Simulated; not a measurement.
Input and command of a calculation (plane waves; scalar-relativistic PAW potentials unless the input names others):

```yaml
crystal:
  lattice:
    - [2.8690324637, 0.0, 0.0]
    - [-1.4345162319, 2.4846549979, 0.0]
    - [0.0, 0.0, 4.9214758624]
  atoms:
    - { symbol: W, position: [0.33333333, 0.66666667, 0.25] }
    - { symbol: W, position: [0.66666667, 0.33333333, 0.75] }
basis:
  ecutwfc: 420
kpoints:
  mp_grid: { grid: [18, 18, 8] }
hamiltonian:
  xc: pbe
scf:
  occupations: { method: gaussian, width: 1.0 }
  max_iter: 50
output:
  forces: true
  eigenvalues: true
  stress: true
```

```bash
dft run input.yaml --threads 1 --pin off --max-ram 1331MiB --backend cpu --events-out ev --progress --plain --runs-dir out
```

Abridged log:
```
band count auto-derived: 20 (N_el = 28.0; filled up to band 14; 18 by the electrons, moments and atoms)
Pseudopotentials: kind: paw
Pseudopotential: W, paw, valence charge 14, recommended cutoff 420 eV (normal)
Functional definition: PBE
Crystal: 2 atoms, lattice volume = 35.083 Å³
Basis set: ecut = 420 eV, 701 PW (Γ), exchange–correlation on 40×40×72 points (8 copies of the dense FFT grid, shifted against one another)
Bands: 20, of which v1, the nominal top of the filled ones, is band 14 counted from 1 (13 counted from 0)
Symmetry: 24 space group operations
Space group: P63/mmc (ITA 194), of the structure as read, at distance tolerance 3.3e-5 Å
k-points: 185 of 2592
Initial density: superposition of atomic densities (neutral atoms: chi_scale 0, normalization atom), corrected by the library's trained network
Initial wavefunctions: pseudopotential atomic-orbital guess
Functional: x = pbe(κ = 0.804, μ = 0.21951497), c = pbe(β = 0.06672455)
SCF iter   1: F=—  HF=-20769.125700 eV  |F-HF|=—  |Δ(HF+E_count)|=         —  Δρ=7.02e-3  dr2=1.61e-2  ethr=1.77e-3  ⟨swp⟩=5.1  Hψ=15928  notcnv=0
SCF iter   2: F=—  HF=-20769.122916 eV  |F-HF|=—  |Δ(HF+E_count)|=   2.78e-3  Δρ=4.38e-3  dr2=6.38e-3  ethr=5.76e-5  ⟨swp⟩=1.0  Hψ=5180  notcnv=0
SCF iter   3: F=—  HF=-20769.121247 eV  |F-HF|=—  |Δ(HF+E_count)|=   1.67e-3  Δρ=5.19e-4  dr2=7.45e-5  ethr=2.28e-5  ⟨swp⟩=2.2  Hψ=5255  notcnv=0
SCF iter   4: F=—  HF=-20769.121233 eV  |F-HF|=—  |Δ(HF+E_count)|=   1.36e-5  Δρ=1.06e-4  dr2=2.83e-6  ethr=2.66e-7  ⟨swp⟩=2.5  Hψ=6539  notcnv=0
SCF iter   5: F=—  HF=-20769.121233 eV  |F-HF|=—  |Δ(HF+E_count)|=   1.34e-7  Δρ=2.35e-5  dr2=1.43e-7  ethr=1.01e-8  ⟨swp⟩=2.3  Hψ=5537  notcnv=0
SCF iter   6: F=-20769.121233 eV  HF=-20769.121233 eV  |F-HF|=5.82e-11  |Δ(HF+E_count)|=  4.07e-10  Δρ=2.68e-6  dr2=1.32e-9  ethr=3.57e-10  ⟨swp⟩=4.6  Hψ=12757  notcnv=0
SCF 1 converged in 6 iterations: F = -20769.121233 eV  dr2 = 1.32e-9
SCF converged after 6 iterations
Free energy (F): -20769.121233 eV
Harris-Foulkes:  -20769.121233 eV  (|F-HF|=5.82e-11)
Internal energy: -20767.915866 eV  (E = F + TS)
E sigma→0 (E₀):  -20768.518550 eV
Entropy (-TS):   -1.205367 eV (-602.683 meV/atom)
Fermi energy:    19.824128 eV
--- Forces (eV/Å), atoms counted from 1 ---
  atom   1  W      0.00000000     0.00000000     0.00000000
  atom   2  W      0.00000000     0.00000000     0.00000000
--- Stress (GPa, compression-positive) ---
      -13.190618       0.000000       0.000000
        0.000000     -13.190618       0.000000
        0.000000       0.000000     -12.308654
  P = ⅓ Tr σ = -12.8966 GPa (-128.966 kbar)
```

Question: What should be changed?

Answer: The fault is a smearing of electronvolts (scf.occupations: {"method": "gaussian", "width": 0.1} → {"method": "gaussian", "width": 1.0}, the first being the value of the sound run). Setting it back cures it. The run converged all the same, with an energy at zero smearing 10.89 meV/atom below the reference's, pressure -12.90 GPa, largest force 0.000 eV/Å, no gap on the mesh, so convergence alone doesn't show that an input is right. A reference run from the same start on usual settings converged with pressure -15.67 GPa, largest force 0.000 eV/Å, no gap on the mesh.

Cost: of two timed runs behind this (inputs of 2 atoms), the shorter took 18 s of wall time and the longer 20 s, on one thread (processor not recorded). Of these: PBE single point, 20 s. The program was a development build.
